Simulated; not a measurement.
Runs of the program on TaC. The structure is cubic, space group Fm-3m (No. 225). The conventional cell has a = 4.446 Å, b = 4.446 Å, c = 4.446 Å, α = 90.00°, β = 90.00°, γ = 90.00°. Around Ta (site symmetry m-3m) lie 6 C at 2.22 Å. C (site symmetry m-3m) is surrounded by 6 Ta at 2.22 Å.

```tsv
task	level	cell	cutoff (eV)	pressure (GPa)	relaxed volume (Å³/atom)
band structure	PBEsol	as given	330	-1.7	-
relaxation of cell and atoms	RPBE+D4	relaxed	-	0.0	11.05
relaxation of cell and atoms	RPBE+D3(BJ)	relaxed	-	0.0	10.02
relaxation of cell and atoms	revPBE+D3(BJ)	relaxed	-	0.0	(b)
relaxation of cell and atoms	BLYP	relaxed	-	0.0	(a)
relaxation of cell and atoms	revPBE+D4	relaxed	-	0.0	11.04
```

Alike in all rows: potentials or basis all-electron LAPW, scalar-relativistic; no spin polarisation; k mesh 10 × 10 × 10; smearing fermi-dirac 0.05 eV; basis error allowed 0.001 eV/atom.

**Question.** Fill in the values left out.

**Answer.** (a) 11.57; (b) 10.87.

Runs at the PBE level aren't shown here.

Run times: 6 timed runs behind this (inputs of 2 atoms) took 11 to 28 s of wall time each (median 21 s), on one thread of Intel Xeon Platinum 8488C (Sapphire Rapids). The hosts were shared, so the times are rough. The program was a development build.
